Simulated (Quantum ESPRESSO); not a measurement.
## SrNbO3 and the effect of the choice of potentials or basis

The cell as given:

```
CELL_PARAMETERS angstrom
4.06969 0.00000 0.00000
0.00000 4.06969 0.00000
0.00000 0.00000 4.06969
ATOMIC_POSITIONS crystal
Nb 0.00000 0.00000 0.00000
Sr 0.50000 0.50000 0.50000
O 0.50000 0.00000 0.00000
O 0.00000 0.00000 0.50000
O 0.00000 0.50000 0.00000
```

The cell comes from a database or a generator and needn't be the stable form of this composition.

Kept alike: task relaxation of cell and atoms; functional PBEsol; k mesh 7 × 7 × 7; occupations fermi-dirac, width 0.05 eV; no spin polarisation. Program: Quantum ESPRESSO. Cutoffs run from 612 to 1252 eV. The mesh is that of the run's cell of 5 atoms. No spin-orbit coupling.

| choice of potentials or basis | volume (Å³/atom) |
| --- | --- |
| GBRV 1.5 PBEsol | 12.963 |
| PseudoDojo 0.4 SR PBEsol stringent | 12.956 |
| PseudoDojo 0.4.1 SR PBEsol standard | 12.946 |

The relaxations keep at least the cell's symmetry (Pm-3m). For a metal such a mesh leaves the last digits unconverged. Relaxations stop with a little pressure left, so the last digits of a volume or edge aren't settled.

The volume runs from 12.946 (PseudoDojo 0.4.1 SR PBEsol standard) to 12.963 Å³/atom (GBRV 1.5 PBEsol).

Run times: 3 timed runs behind this (PBEsol cell relaxation; inputs of 5 atoms) took 78 s to 1.9 min of wall time each, on 2 MPI ranks of Arm Neoverse V2. Launch command: `OMP_NUM_THREADS=1 mpirun -n 2 pw.x -nk 2 -in pw.in > pw.out`. The hosts were shared, so the times are rough. The version of Quantum ESPRESSO was 7.5.
